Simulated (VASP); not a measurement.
# MgO2 (R-3m) in VASP: a series of runs

One crystal, MgO2, is run at these levels: r2SCAN; tasks: single point.

All numbers are computed with VASP 6.6.1; they aren't measurements. Logs are shortened: lines on timing, memory, paths and dates and some standing lists are left out, and cuts for length are marked.

## 1. The crystal as given

Symmetry: R-3m, No. 166, trigonal system. The conventional cell has a = 3.210 Å, b = 3.210 Å, c = 10.482 Å, α = 90.00°, β = 90.00°, γ = 120.00°. Around Mg (site symmetry -3m) lie 6 O at 2.11 Å. O (site symmetry 3m) has 1 O at 1.49 Å as nearest neighbours.

The cell comes from a database or a generator and needn't be the stable form of this composition.

## 2. Single point, r2SCAN

Input file INCAR:

```
SYSTEM = MgO2
PREC = Accurate
ENCUT = 460
EDIFF = 1E-4
ISMEAR = 0
SIGMA = 0.05
LREAL = .FALSE.
LASPH = .TRUE.
NELM = 100
ALGO = Normal
ISIF = 2
LWAVE = .FALSE.
LCHARG = .FALSE.
METAGGA = R2SCAN
LMIXTAU = .TRUE.
NBANDS = 14
ADDGRID = .FALSE.
```

Input file KPOINTS:

```
Automatic mesh
0
G
  4 4 4
  0 0 0
```

Input file POSCAR:

```
MgO2
1.0
    1.6047610160      0.9265092046      3.4939788749
   -1.6047610160      0.9265092046      3.4939788749
    0.0000000000     -1.8530184092      3.4939788749
Mg O
1 2
Direct
    0.0000000000      0.0000000000      0.0000000000
    0.5712140000      0.5712140000      0.5712140000
    0.4287860000      0.4287860000      0.4287860000
```

Potentials or basis: VASP PAW PBE potentials, release 64 (Mg, O).

Started as:

```bash
$ cat potpaw_PBE.64/Mg/POTCAR potpaw_PBE.64/O/POTCAR > POTCAR
$ mpirun -np 1 vasp_std > vasp.out
```

OUTCAR:

```text
SYSTEM = MgO2
   PREC = Accurate
   ENCUT = 460
   EDIFF = 1E-4
   ISMEAR = 0
   LREAL = .FALSE.
   LASPH = .TRUE.
   NELM = 100
   ISIF = 2
   METAGGA = R2SCAN

 Found     13 irreducible k-points:

 Following reciprocal coordinates:
            Coordinates               Weight
  0.000000  0.000000  0.000000      1.000000
  0.250000 -0.000000  0.000000      6.000000
  0.500000 -0.000000  0.000000      3.000000
  0.250000  0.250000  0.000000      6.000000
  0.500000  0.250000  0.000000     12.000000
 -0.250000  0.250000  0.000000      6.000000
   k-points           NKPTS =     13   k-points in BZ     NKDIM =     13   number of bands    NBANDS=     14
   number of dos      NEDOS =    301   number of ions     NIONS =      3
   total plane-waves  NPLWV =  21952
   dimension x,y,z NGX =    28 NGY =   28 NGZ =   28
   dimension x,y,z NGXF=    56 NGYF=   56 NGZF=   56
   ions per type =               1   2
   NGX,Y,Z   is equivalent  to a cutoff of  11.77, 11.77, 11.77 a.u.
   NGXF,Y,Z  is equivalent  to a cutoff of  23.54, 23.54, 23.54 a.u.
 SYSTEM =  MgO2
   PREC   = accura    normal or accurate (medium, high low for compatibility)
   ISTART =      0    job   : 0-new  1-cont  2-samecut
   ICHARG =      2    charge: 1-file 2-atom 10-const
   ISPIN  =      1    spin polarized calculation?
   LNONCOLLINEAR =      F non collinear calculations
   LSORBIT =      F    spin-orbit coupling
   LASPH  =      T    aspherical Exc in radial PAW
   ENCUT  =  460.0 eV  33.81 Ry    5.81 a.u.   6.92  6.92  6.92*2*pi/ulx,y,z
   NELM   =    100;   NELMIN=  2; NELMDL= -5     # of ELM steps
   EDIFF  = 0.1E-03   stopping-criterion for ELM
   LREAL  =      F    real-space projection
   EDIFFG = 0.1E-02   stopping-criterion for IOM
   NSW    =      0    number of steps for IOM
   IBRION =     -1    ionic relax: 0-MD 1-quasi-New 2-CG
   NFREE  =      0    steps in history (QN), initial steepest desc. (CG)
   ISIF   =      2    stress and relaxation
   ISYM   =      2    0-nonsym 1-usesym 2-fastsym
   POTIM  = 0.5000    time-step for ionic-motion
   TEBEG  =    0.0;   TEEND  =   0.0 temperature during run
   PSTRESS=    0.0 pullay stress
   NELECT =      14.0000    total number of electrons
   NUPDOWN=      -1.0000    fix difference up-down
   EMIN   =  10.00;   EMAX   =-10.00  energy-range for DOS
   EFERMI =   0.00;   METHOD = LEGACY
   ISMEAR =     0;   SIGMA  =   0.05  broadening in eV -4-tet -1-fermi 0-gaus
   EFERMI_NEDOS =   21; number of points for ismear=-14 and -15
   IALGO  =     38    algorithm
   IMIX   =      4    mixing-type and parameters
     AMIX     =   0.40;   BMIX     =  1.00
     AMIX_MAG =   1.60;   BMIX_MAG =  1.00
  volume/ion in A,a.u.               =      10.39        70.11
  Fermi-wavevector in a.u.,A,eV,Ry     =   1.253739  2.369222 21.386457  1.571860
  Thomas-Fermi vector in A             =   2.387577
   LORBIT       =      0    0 simple, 1 ext, 2 COOP (PROOUT), +10 PAW based schemes
   METAGGA = R2SCAN    functional components
   LHFCALC =     F    Hartree Fock is set to
   AEXX    =    0.0000 exact exchange contribution
   IVDW    =     0    specifies the selected vdW correction
   LEPSILON=     F    determine dielectric tensor
   LRPA    =     F    only Hartree local field effects (RPA)
 non-spin polarized calculation
 Gauss-broadening in eV      SIGMA  =   0.05
  energy-cutoff  :      460.00
  volume of cell :       31.17
 maximum number of plane-waves:       715
   NGX = 13   NGY = 13   NGZ = 13

 number of electron      14.0000003 magnetization

 Free energy of the ion-electron system (eV)
  ---------------------------------------------------
  ext. energy  EPLUGINS =         0.00000000
  ---------------------------------------------------
  free energy    TOTEN  =       -21.55200189 eV

  energy without entropy =      -21.55200189  energy(sigma->0) =      -21.55200189

 E-fermi :   2.5324     XC(G=0): -10.7469

 val. band max:        2.2296902667   @ k =   0.5000   0.5000   0.5000
 cond. band min:       5.1466145012   @ k =   0.5000   0.5000   0.5000
 fundamental gap:      2.9169242344
 Fermi energy:         2.5323620134

 k-point     1 :       0.0000    0.0000    0.0000
  band No.  band energies     occupation
      1     -20.0357      2.00000
      2     -13.1997      2.00000
      3      -5.3106      2.00000
      4      -1.1884      2.00000
      5      -1.1884      2.00000
      6       1.4073      2.00000
      7       1.4073      2.00000
      8       7.5208      0.00000
      9       7.8121      0.00000
     10      15.3539      0.00000
     11      17.4326      0.00000
     12      18.0438      0.00000
     13      18.0438      0.00000
     14      19.9616      0.00000

 k-point     2 :       0.2500   -0.0000    0.0000
  band No.  band energies     occupation
      1     -19.7973      2.00000
      2     -13.3419      2.00000
      3      -4.9338      2.00000
      4      -2.5048      2.00000
      5      -1.3598      2.00000
      6       1.1547      2.00000
      7       1.1798      2.00000
      8       7.5143      0.00000
      9       9.6208      0.00000
     10      14.8964      0.00000
     11      15.6788      0.00000
     12      17.8527      0.00000
     13      18.3931      0.00000
     14      19.7186      0.00000

 k-point     3 :       0.5000   -0.0000    0.0000
  band No.  band energies     occupation
      1     -19.5429      2.00000
      2     -13.4906      2.00000
      3      -4.3266      2.00000
      4      -3.8668      2.00000
      5      -1.5216      2.00000
      6       0.9600      2.00000
      7       1.1120      2.00000
      8       7.1040      0.00000
      9      11.6527      0.00000
     10      13.4140      0.00000
     11      15.8168      0.00000
     12      17.4483      0.00000
     13      18.0706      0.00000
     14      20.7342      0.00000

 k-point     4 :       0.2500    0.2500    0.0000
  band No.  band energies     occupation
      1     -19.7313      2.00000
      2     -13.5864      2.00000
      3      -4.5493      2.00000
      4      -2.2041      2.00000
      5      -1.7565      2.00000
      6       0.6989      2.00000
      7       1.7996      2.00000
      8       7.0037      0.00000
      9       9.9317      0.00000
     10      14.3420      0.00000
     11      14.9931      0.00000
     12      17.9692      0.00000
     13      18.7378      0.00000
     14      20.1389      0.00000

 k-point     5 :       0.5000    0.2500    0.0000
  band No.  band energies     occupation
      1     -19.4856      2.00000
      2     -13.6931      2.00000
      3      -4.0270      2.00000
      4      -3.2824      2.00000
      5      -2.1718      2.00000
      6       0.4955      2.00000
      7       1.5122      2.00000
      8       6.8202      0.00000
      9      12.3378      0.00000
     10      13.2884      0.00000
     11      15.5206      0.00000
     12      17.4194      0.00000
     13      18.3398      0.00000
     14      20.6475      0.00000

 k-point     6 :      -0.2500    0.2500    0.0000
  band No.  band energies     occupation
      1     -19.5578      2.00000
      2     -13.4463      2.00000
      3      -4.6804      2.00000
      4      -2.8828      2.00000
      5      -2.1437      2.00000
      6       0.8199      2.00000
      7       0.8833      2.00000
      8       7.2980      0.00000
      9      11.9288      0.00000
     10      13.8572      0.00000
     11      16.3005      0.00000
     12      17.5114      0.00000
     13      18.0692      0.00000
     14      20.2921      0.00000

 [... further k-points ...]

------------------------ aborting loop because EDIFF is reached ----------------------------------------

  FORCE on cell =-STRESS in cart. coord.  units (eV):
  Direction    XX          YY          ZZ          XY          YZ          ZX
  --------------------------------------------------------------------------------------
  -------------------------------------------------------------------------------------
  Total       -1.3673789     -1.3673789     -1.2130840      0.0000000      0.0000000      0.0000000
  in kB      -70.2858396    -70.2858396    -62.3547888      0.0000000      0.0000000      0.0000000
  external PRESSURE =     -67.6421560 kB  Pullay stress =       0.0000000 kB

 VOLUME and BASIS-vectors are now :
 -----------------------------------------------------------------------------
  energy-cutoff  :      460.00
  volume of cell :       31.17
      direct lattice vectors                 reciprocal lattice vectors
     1.604761016  0.926509205  3.493978875     0.311572873  0.179886682  0.095402218
    -1.604761016  0.926509205  3.493978875    -0.311572873  0.179886682  0.095402218
     0.000000000 -1.853018409  3.493978875     0.000000000 -0.359773364  0.095402218

 POSITION                                       TOTAL-FORCE (eV/Angst)
 -----------------------------------------------------------------------------------
      0.00000      0.00000      0.00000         0.000000     -0.000000      0.000000
      0.00000      0.00000      5.98743         0.000000      0.000000      0.046606
      0.00000      0.00000      4.49451         0.000000     -0.000000     -0.046606
 -----------------------------------------------------------------------------------
    total drift:                               -0.000000      0.000000      0.000000

  FREE ENERGIE OF THE ION-ELECTRON SYSTEM (eV)
  ---------------------------------------------------
  free  energy   TOTEN  =       -21.5520018881 eV

  energy  without entropy=      -21.5520018881  energy(sigma->0) =      -21.55200189
```

Run time: 16 s. Hardware: 1 thread of Intel Xeon 6975P-C (Granite Rapids), shared host; peak memory 0.15 GiB.

These settings aren't checked as converged: the numbers below hold their error.

Results:

* Free energy: -21.5520 eV
* Pressure: -6.8 GPa
* Largest force: 0.047 eV/Å
* Band gap on the k mesh: 2.92 eV, direct

Caveat: the k mesh is coarse (spacing up to 0.58 Å⁻¹), so the values aren't converged; the cutoff is under 1.25 times the usual one of these potentials, so pressure, stress and relaxed cells hold a basis-set (Pulay) error; the PAW data sets were made with another functional, which shifts forces and pressure a little.

## 3. Single point, r2SCAN

INCAR is that of step 2.

KPOINTS is that of step 2.

Input file POSCAR:

```
MgO2
1.0
    1.6047610160      0.9265092046      3.4939788749
   -1.6047610160      0.9265092046      3.4939788749
    0.0000000000     -1.8530184092      3.4939788749
Mg O
1 2
Direct
   -0.0073000000      0.0008120000      0.0133860000
    0.5677670000      0.5546040000      0.5878110000
    0.4081100000      0.4159990000      0.4336070000
```

Potentials or basis: VASP PAW PBE potentials, release 64 (Mg, O).

Started as:

```bash
$ cat potpaw_PBE.64/Mg/POTCAR potpaw_PBE.64/O/POTCAR > POTCAR
$ mpirun -np 1 vasp_std > vasp.out
```

Wall time 33 s (1 thread of Intel Xeon 6975P-C (Granite Rapids), shared host); peak memory 0.16 GiB.

The run converged, but some of its settings lie outside the range that counts as converged, so its numbers aren't taken as properties of the crystal.

What came out:

```yaml
Free_energy: -21.4446 eV
Pressure: -7.5 GPa
Largest_force: 2.044 eV/Å
Band_gap_on_the_k_mesh: 2.21 eV, direct
```

Caveat: the k mesh is coarse (spacing up to 0.58 Å⁻¹), so the values aren't converged; the cutoff is under 1.25 times the usual one of these potentials, so pressure, stress and relaxed cells hold a basis-set (Pulay) error; the PAW data sets were made with another functional, which shifts forces and pressure a little.

## 4. Single point, r2SCAN

INCAR: that of step 3 with these lines changed.

```diff
@@ -3,3 +3,3 @@
 ENCUT = 460
-EDIFF = 1E-4
+EDIFF = 1E-5
 ISMEAR = 0
```

KPOINTS is that of step 3.

Input file POSCAR:

```
MgO2
1.0
    1.6047610160      0.9265092046      3.4939788749
   -1.6047610160      0.9265092046      3.4939788749
    0.0000000000     -1.8530184092      3.4939788749
Mg O
1 2
Direct
    0.0000000000      0.0000000000      0.0000000000
    0.5712140000      0.5712140000      0.5712140000
    0.4287860000      0.4287860000      0.4287860000
```

Started as:

```bash
$ cat potpaw_PBE.64/Mg/POTCAR potpaw_PBE.64/O/POTCAR > POTCAR
$ mpirun -np 1 vasp_std > vasp.out
```

Wall time 17 s (1 thread of Intel Xeon 6975P-C (Granite Rapids), shared host); peak memory 0.16 GiB.

These settings aren't checked as converged: the numbers below hold their error.

What came out:

```
Free energy            : -21.5520 eV
Pressure               : -6.7 GPa
Largest force          : 0.044 eV/Å
Band gap on the k mesh : 2.92 eV, direct
```

Caveat: the k mesh is coarse (spacing up to 0.58 Å⁻¹), so the values aren't converged; the cutoff is under 1.25 times the usual one of these potentials, so pressure, stress and relaxed cells hold a basis-set (Pulay) error; the PAW data sets were made with another functional, which shifts forces and pressure a little.

## 5. Single point, r2SCAN

INCAR is that of step 4.

KPOINTS is that of step 4.

Input file POSCAR:

```
MgO2
1.0
    1.6047610160      0.9265092046      3.4939788749
   -1.6047610160      0.9265092046      3.4939788749
    0.0000000000     -1.8530184092      3.4939788749
Mg O
1 2
Direct
   -0.0073000000      0.0008120000      0.0133860000
    0.5677670000      0.5546040000      0.5878110000
    0.4081100000      0.4159990000      0.4336070000
```

Started as:

```bash
$ cat potpaw_PBE.64/Mg/POTCAR potpaw_PBE.64/O/POTCAR > POTCAR
$ mpirun -np 1 vasp_std > vasp.out
```

Wall time 41 s (1 thread of Intel Xeon 6975P-C (Granite Rapids), shared host); peak memory 0.16 GiB.

These settings aren't checked as converged: the numbers below hold their error.

What came out:

```yaml
Free_energy: -21.4447 eV
Pressure: -7.7 GPa
Largest_force: 2.043 eV/Å
Band_gap_on_the_k_mesh: 2.21 eV, direct
```

Caveat: the k mesh is coarse (spacing up to 0.58 Å⁻¹), so the values aren't converged; the cutoff is under 1.25 times the usual one of these potentials, so pressure, stress and relaxed cells hold a basis-set (Pulay) error; the PAW data sets were made with another functional, which shifts forces and pressure a little.
